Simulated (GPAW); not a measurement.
# Sb in GPAW: further runs

One slab, Sb, is run at these levels: PBE; tasks: relaxation of the atoms.

Everything below comes from runs of GPAW 26.7.0. Logs are shortened: lines on timing, memory, paths and dates and some standing lists are left out, and cuts for length are marked. The log counts tension as positive stress, the text compression.

## Step 1: The cell of the first run

The cell holds a slab with vacuum, 2 atoms: a = 3.160 Å, b = 4.469 Å, c = 17.234 Å, α = 90.00°, β = 90.00°, γ = 90.00°.

The slab is cut from a database's or a generator's crystal, which needn't be the stable form of the element.

## Step 2: Relaxation of the atoms, PBE (the (1 1 0) slab of Sb, cut from the database cell, not relaxed)

File run.py:

```python
import numpy as np
from ase.io import read, write
from ase.optimize import BFGS
from gpaw import GPAW, PW

atoms = read('Sb.xyz')
atoms.pbc = (True, True, False)

calc = GPAW(mode=PW(450),
            xc='PBE',
            kpts={'size': (6, 4, 1), 'gamma': True},
            occupations={'name': 'fermi-dirac', 'width': 0.05},
            nbands=25,
            convergence={'density': 1e-05, 'energy': 1e-05},
            maxiter=150,
            poissonsolver={'dipolelayer': 'xy'},
            txt='gpaw.txt')
atoms.calc = calc
opt = BFGS(atoms, trajectory='relax.traj', logfile='-')
done = opt.run(fmax=0.02, steps=60)
calc.write('gs.gpw')
write('result.traj', atoms)
print('Converged:', done)
print('Cell:', atoms.cell.cellpar().round(4))
print('Volume:', round(atoms.get_volume(), 4))
print(atoms.get_scaled_positions().round(5))

v = calc.get_electrostatic_potential().mean(axis=(0, 1))
z = np.arange(len(v)) * atoms.cell[2, 2] / len(v)
ef = calc.get_fermi_level()
np.savetxt('planar.dat', np.c_[z, v], fmt='%.4f')
below, above = np.interp([1.5, atoms.cell[2, 2] - 1.5], z, v) - ef
print(f'Work functions: bottom {below:.4f} eV, top {above:.4f} eV')
print('Dipole moment:', *calc.get_dipole_moment().round(5), 'e A')
```

File Sb.xyz:

```xyz
2
Lattice="3.1600000000 0.0000000000 0.0000000000 0.0000000000 4.4689148571 0.0000000000 0.0000000000 0.0000000000 17.2344570000" Properties=species:S:1:pos:R:3 pbc="T T T"
Sb     0.0000000000      2.2344574285      7.4999999993
Sb     0.0000000000      0.0000000000      9.7344574281
```

Potentials or basis: GPAW PAW data sets (gpaw-data 1.2.1), pw.

Started as:

```sh
$ OMP_NUM_THREADS=1 python run.py
```

gpaw.txt:

```text
__  _  _
 | _ |_)|_||  |
 |__||  | ||/\| - 26.7.0

Input parameters:
  mode=PW(ecut=450.00000000000006),
  convergence={'density': 1e-05, 'energy': 1e-05},
  kpts=MonkhorstPack(size=(6, 4, 1), gamma=True),
  maxiter=150,
  nbands=25,
  occupations=Occupations(name='fermi-dirac', width=0.05),
  poissonsolver=PoissonSolver(dipolelayer='xy'),
  xc=XC(name='PBE')

Diagonalizing LCAO Hamiltonian
Converting LCAO to pw mode
    .-------.
   /|       |
  / |       |
 *  |       |
 |  |       |
 |  |       |
 |  |       |
 |  |       |
 |  |       |
 |  |       |
 |  |       |
 |  |       |
 Sb |       |
 |Sb|       |
 |  |       |
 |  |       |
 |  |       |
 |  |       |
 |  |       |
 |  |       |
 |  |       |
 |  .-------.
 | /       /
 |/       /
 *-------*

Atoms  # Å, Bohr magnetons
|   | symbol |        x |        y |        z |    initial magnetic moments |
|---|--------|----------|----------|----------|-----------------------------|
| 0 |     Sb | 0.000000 | 2.234457 | 7.500000 | ( 0.0000,  0.0000,  0.0000) |
| 1 |     Sb | 0.000000 | 0.000000 | 9.734457 | ( 0.0000,  0.0000,  0.0000) |

Unit cell  # Å
| periodic |        x |        y |         z |   lengths |    angles |
|----------|----------|----------|-----------|-----------|-----------|
|      yes | 3.160000 | 0.000000 |  0.000000 |  3.160000 | 90.000000 |
|      yes | 0.000000 | 4.468915 |  0.000000 |  4.468915 | 90.000000 |
|       no | 0.000000 | 0.000000 | 17.234457 | 17.234457 | 90.000000 |

Number of symmetries: 4
Symmetry operations  # r_c * U_cc + t_c -> r_c
|   | kind |            matrix            |
|---|------|------------------------------|
| 0 |  E   |  1, 0, 0,  0, 1, 0,  0, 0, 1 |
| 1 |  σ   |  1, 0, 0,  0,-1, 0,  0, 0, 1 |
| 2 |  σ   | -1, 0, 0,  0, 1, 0,  0, 0, 1 |
| 3 |  C2  | -1, 0, 0,  0,-1, 0,  0, 0, 1 |

BZ-sampling:
  Number of BZ points: 24
  Number of IBZ points: 12

  Monkhorst-Pack size: [6, 4, 1]
  Monkhorst-Pack shift: [0.08333333333333333, 0.125, 0.0]

K-points  # in reciprocal-cell coordinates
|     |                                coordinates |     weight |
|-----|--------------------------------------------|------------|
|   0 | (  0.00000000,   0.00000000,   0.00000000) | 0.04166667 |
|   1 | (  0.00000000,   0.25000000,   0.00000000) | 0.08333333 |
|   2 | (  0.00000000,   0.50000000,   0.00000000) | 0.04166667 |
|   3 | (  0.16666667,   0.00000000,   0.00000000) | 0.08333333 |
|   4 | (  0.16666667,   0.25000000,   0.00000000) | 0.16666667 |
|   5 | (  0.16666667,   0.50000000,   0.00000000) | 0.08333333 |
|   6 | (  0.33333333,   0.00000000,   0.00000000) | 0.08333333 |
|   7 | (  0.33333333,   0.25000000,   0.00000000) | 0.16666667 |
|   8 | (  0.33333333,   0.50000000,   0.00000000) | 0.08333333 |
|   9 | (  0.50000000,   0.00000000,   0.00000000) | 0.04166667 |
| ... |                                            |            |
|  11 | (  0.50000000,   0.50000000,   0.00000000) | 0.04166667 |

Plane wave coefficients: 5327
Cutoff: 450.00000000000006 eV

Spin-components: 1 (collinear spins)
Bands:           25
Projectors:      12
Spin-degeneracy: 2
Datatype:        complex128

Parallelization:
  kpt:    1
  domain: 1
  band:   1

Density:
  Valence electrons: 30.0
  Components: 1
  Grid points: [16 24 90]
  Charge: 0.0  # |e|

Potential:
  Grid points: [16 24 90]

species:
  Sb:
    name:    Antimony
    Z:       51.0
    valence: 15
    core:    36
    charge:  0.0  # [|e|]
    compensation charges:
      type: gauss
      rc: 0.36  # [Å]
      lmax: 2
    cutoffs:
      filter: 2.23  # [Å]
      core: 2.23  # [Å]
    projectors
    | kind |    occ | energy [eV] | rcut [Å] |
    |------|--------|-------------|----------|
    |   5s |  2.000 |     -12.815 |    1.154 |
    |   5p |  3.000 |      -4.830 |    1.233 |
    |   4d | 10.000 |     -33.514 |    1.196 |
    |    s |        |      14.396 |    1.154 |
    |    p |        |      22.381 |    1.233 |
    |    d |        |      -6.303 |    1.196 |

    Using partial waves for Sb as LCAO basis

Reference energy: -352563.116496  # eV

eigensolver:
  PPCG
  Converge bands: occupied
  niter=2

density mixing:
  MSR1-Mixer
  Pratt-step length: 0.05
  Maximum mixing coefficient: 0.75
  Old densities: 10
  SVD Regularization: 0.005
  Good broyden scale: 1.0
  Trust region scale: 1.0
  Backstep threshold: 4.0
  History deletion threshold: 6.0
  Fourier metric: weight=20.0, sigma=0.015

occupation numbers:
  Fermi-Dirac:
    width: 0.0500  # eV

<gpaw.new.pw.poisson.DipoleLayerPWPoissonSolver object>
xc functional:
  name: PBE with 2 nearest neighbor stencil

convergence criteria:
- Maximum integral of absolute [dens]ity change: 1e-05 electrons / valence electron
- Maximum [total energy] change in last 3 cyles: 1e-05 eV / valence electron
- Maximum integral of absolute [eigenst]ate change: 4e-08 eV^2 / valence electron
maximum number of iterations: 150

SCF iterations
|iter     | |      energy | eigst |  dens |
|---------|-|-------------|-------|-------|
|iter:   1| |   -8.059125 | +0.24 |       |
|iter:   2| |   -8.067588 | -1.95 | -1.56 |
|iter:   3| |   -8.048284 | -2.51 | -1.59 |
|iter:   4| |   -8.054648 | -2.84 | -2.07 |
|iter:   5| |   -8.055442 | -3.11 | -2.30 |
|iter:   6| |   -8.050512 | -3.63 | -2.29 |
|iter:   7| |   -8.050733 | -4.57 | -2.93 |
|iter:   8| |   -8.050741c| -5.65 | -3.83 |
|iter:   9| |   -8.050743c| -6.35 | -4.45 |
|iter:  10| |   -8.050743c| -7.29 | -5.00 |
|iter:  11| |   -8.050743c| -7.82c| -5.48c|

Converged in 11 steps
Energy contributions relative to reference atoms: (reference = -352563.116496)

Energy contributions:
  Kinetic:          -7.848213
  Coulomb:           4.258207
  Zero:              0.414519
  External:          0.000000
  Xc:               -4.871937
  Entropy:          -0.006640
  Spinorbit:         0.000000
  ----------------------------
  Free energy:      -8.054063
  Extrapolated:     -8.050743

dipole moment: (-22.848238, -16.156143, -0.000004)  # |e|*Ang

Fermi level: -1.505
Eigenvalues  # (at kpt = [0.000, 0.000, 0.000])
| band index |      eig [eV] | occ [0-2] |
|------------|---------------|-----------|
|          0 |       -30.403 |     2.000 |
|        ... |               |           |
|          6 |       -30.298 |     2.000 |
|          7 |       -30.290 |     2.000 |
|          8 |       -30.274 |     2.000 |
|          9 |       -30.272 |     2.000 |
|         10 |       -12.293 |     2.000 |
|         11 |       -10.029 |     2.000 |
[... 8 lines left out ...]
|         20 |         3.679 |     0.000 |
|         21 |         4.508 |     0.000 |
|        ... |               |           |
|         24 |         6.569 |     0.000 |

No gap
No difference between direct/indirect transitions
vacuum-level: 2.641  # V
Workfunctions: 4.147, 4.147 eV (top, bottom)

Forces  # eV/Ang
|       x |       y |        z |
|---------|---------|----------|
| 0.00000 | 0.00000 |  1.47257 |  # Sb   0
| 0.00000 | 0.00000 | -1.47264 |  # Sb   1

    .-------.
   /|       |
  / |       |
 *  |       |
 |  |       |
 |  |       |
 |  |       |
 |  |       |
 |  |       |
 |  |       |
 |  |       |
 |  |       |
 Sb |       |
 |Sb|       |
 |  |       |
 |  |       |
 |  |       |
 |  |       |
 |  |       |
 |  |       |
 |  |       |
 |  .-------.
 | /       /
 |/       /
 *-------*

Atoms  # Å, Bohr magnetons
|   | symbol |        x |        y |        z |    initial magnetic moments |
|---|--------|----------|----------|----------|-----------------------------|
| 0 |     Sb | 0.000000 | 2.234457 | 7.521037 | ( 0.0000,  0.0000,  0.0000) |
| 1 |     Sb | 0.000000 | 0.000000 | 9.713420 | ( 0.0000,  0.0000,  0.0000) |

Unit cell  # Å
| periodic |        x |        y |         z |   lengths |    angles |
|----------|----------|----------|-----------|-----------|-----------|
|      yes | 3.160000 | 0.000000 |  0.000000 |  3.160000 | 90.000000 |
|      yes | 0.000000 | 4.468915 |  0.000000 |  4.468915 | 90.000000 |
|       no | 0.000000 | 0.000000 | 17.234457 | 17.234457 | 90.000000 |
[... 228 lines left out ...]
convergence criteria:
- Maximum integral of absolute [dens]ity change: 1e-05 electrons / valence electron
- Maximum [total energy] change in last 3 cyles: 1e-05 eV / valence electron
- Maximum integral of absolute [eigenst]ate change: 4e-08 eV^2 / valence electron
maximum number of iterations: 150

SCF iterations
|iter     | |      energy | eigst |  dens |
|---------|-|-------------|-------|-------|
|iter:   1| |   -8.368262 | -1.14 |       |
|iter:   2| |   -8.359829 | -2.88 | -2.01 |
|iter:   3| |   -8.330359 | -2.37 | -2.08 |
|iter:   4| |   -8.323960 | -3.39 | -2.51 |
|iter:   5| |   -8.323122 | -4.61 | -2.98 |
|iter:   6| |   -8.323140 | -5.72 | -3.45 |
|iter:   7| |   -8.323180c| -5.54 | -3.80 |
|iter:   8| |   -8.323151c| -5.78 | -3.49 |
|iter:   9| |   -8.323150c| -7.36 | -4.55 |
|iter:  10| |   -8.323149c| -7.64c| -4.90 |
|iter:  11| |   -8.323149c| -8.00c| -5.70c|

Converged in 11 steps
Energy contributions relative to reference atoms: (reference = -352563.116496)

Energy contributions:
  Kinetic:          -2.059576
  Coulomb:          -0.452205
  Zero:              0.410597
  External:          0.000000
  Xc:               -6.218286
  Entropy:          -0.007358
  Spinorbit:         0.000000
  ----------------------------
  Free energy:      -8.326828
  Extrapolated:     -8.323149

dipole moment: (-22.852519, -16.159170, -0.000004)  # |e|*Ang

Fermi level: -1.674
Eigenvalues  # (at kpt = [0.000, 0.000, 0.000])
| band index |      eig [eV] | occ [0-2] |
|------------|---------------|-----------|
|          0 |       -30.551 |     2.000 |
|        ... |               |           |
|          7 |       -30.387 |     2.000 |
|          8 |       -30.385 |     2.000 |
|          9 |       -30.338 |     2.000 |
|         10 |       -13.028 |     2.000 |
|         11 |        -9.729 |     2.000 |
|         12 |        -4.277 |     2.000 |
[... 8 lines left out ...]
|         21 |         4.737 |     0.000 |
|         22 |         4.799 |     0.000 |
|        ... |               |           |
|         24 |         6.358 |     0.000 |

No gap
No difference between direct/indirect transitions
vacuum-level: 2.705  # V
Workfunctions: 4.378, 4.378 eV (top, bottom)

Forces  # eV/Ang
|       x |       y |        z |
|---------|---------|----------|
| 0.00000 | 0.00000 | -0.00013 |  # Sb   0
| 0.00000 | 0.00000 |  0.00001 |  # Sb   1

# Writing to gs.gpw (mode='')
```

It took 34 s on 1 thread of AMD EPYC 9R45 (Zen 5), shared host; peak memory 0.21 GiB.

What came out:

| Property | Result |
| --- | --- |
| Free energy | -8.3268 eV |
| Energy gained by relaxing | 136.2 meV/atom |
| Ionic steps | 4 |
| Band gap on the k mesh | none (metal or under the smearing width) |
| Dipole across the slab | 0.00 e·Å |
| Work function of the upper face | 4.38 eV |
| Work function of the lower face | 4.38 eV |

Step by step:
```
step  energy change (eV)  largest force (eV/Å)
   1              0.0000                1.4726
   2             -0.0594                1.3505
   3             -0.2386                0.5212
   4             -0.2724                0.0001
```

Final structure:
```xyz
2
Lattice="3.1600 0.0000 0.0000 0.0000 4.4689 0.0000 0.0000 0.0000 17.2345" Properties=species:S:1:pos:R:3 pbc="T T T"
Sb    0.0000    2.2345    7.6653
Sb    0.0000    0.0000    9.5691
```

Caveat: the cutoff is short for stress and forces, so pressures can be off by a GPa or more; the real-space grid changes only in steps as the cell moves. The run has no spin-orbit coupling, so splittings on Sb are missing.

## Step 3: Relaxation of the atoms, PBE (the (1 1 0) slab of Sb, cut from the database cell, not relaxed)

Changes to run.py since step 2:

```diff
@@ -12,3 +12,3 @@
             occupations={'name': 'fermi-dirac', 'width': 0.05},
-            nbands=25,
+            nbands=36,
             convergence={'density': 1e-05, 'energy': 1e-05},
```

File Sb.xyz:

```xyz
3
Lattice="3.1600000000 0.0000000000 0.0000000000 0.0000000000 4.4689148571 0.0000000000 0.0000000000 0.0000000000 19.4689150000" Properties=species:S:1:pos:R:3 pbc="T T T"
Sb     0.0000000000      2.2344574285      7.4999999997
Sb     0.0000000000      0.0000000000      9.7344574280
Sb     0.0000000000      2.2344574285     11.9689148563
```

Potentials or basis: GPAW PAW data sets (gpaw-data 1.2.1), pw.

Started as:

```sh
$ OMP_NUM_THREADS=1 python run.py
```

Wall time 49 s (1 thread of AMD EPYC 9R45 (Zen 5), shared host); peak memory 0.24 GiB.

Results (log left out):

| Item | Value |
| --- | --- |
| Free energy | -12.2155 eV |
| Energy gained by relaxing | 16.9 meV/atom |
| Ionic steps | 4 |
| Largest force after relaxing | 0.004 eV/Å |
| Band gap on the k mesh | none (metal or under the smearing width) |
| Dipole across the slab | 0.00 e·Å |
| Work function of the upper face | 4.53 eV |
| Work function of the lower face | 4.53 eV |

Forces on the atoms (eV/Å):
```
Sb   0.000  0.000  0.004
Sb   0.000  0.000  0.000
Sb   0.000  0.000 -0.004
```

Step by step:
| step | energy change (eV) | largest force (eV/Å) |
| --- | --- | --- |
| 1 | 0.0000 | 0.4219 |
| 2 | -0.0050 | 0.4023 |
| 3 | -0.0500 | 0.0678 |
| 4 | -0.0508 | 0.0040 |

Final structure:
```
CELL_PARAMETERS angstrom
3.16000 0.00000 0.00000
0.00000 4.46891 0.00000
0.00000 0.00000 19.46891
ATOMIC_POSITIONS crystal
Sb 0.00000 0.50000 0.39100
Sb 0.00000 0.00000 0.50000
Sb 0.00000 0.50000 0.60900
```

Levels at points of the mesh, in eV from the Fermi level:
| k point | band 20 | band 21 | band 22 | band 23 | band 24 | band 25 |
| --- | --- | --- | --- | --- | --- | --- |
| (0.00, 0.00, 0.00) | -2.41 | -1.22 | -0.70 | 0.96 | 2.06 | 3.48 |
| (0.00, 0.50, 0.00) | -3.81 | -1.27 | -0.90 | 2.04 | 2.83 | 4.71 |
| (0.50, 0.00, 0.00) | -3.31 | -1.85 | -1.11 | -0.48 | 1.00 | 1.14 |
| (0.50, 0.50, 0.00) | -3.29 | -2.98 | -2.43 | -1.81 | 0.96 | 1.05 |

Caveat: the cutoff is short for stress and forces, so pressures can be off by a GPa or more; the real-space grid changes only in steps as the cell moves. The run has no spin-orbit coupling, so splittings on Sb are missing.
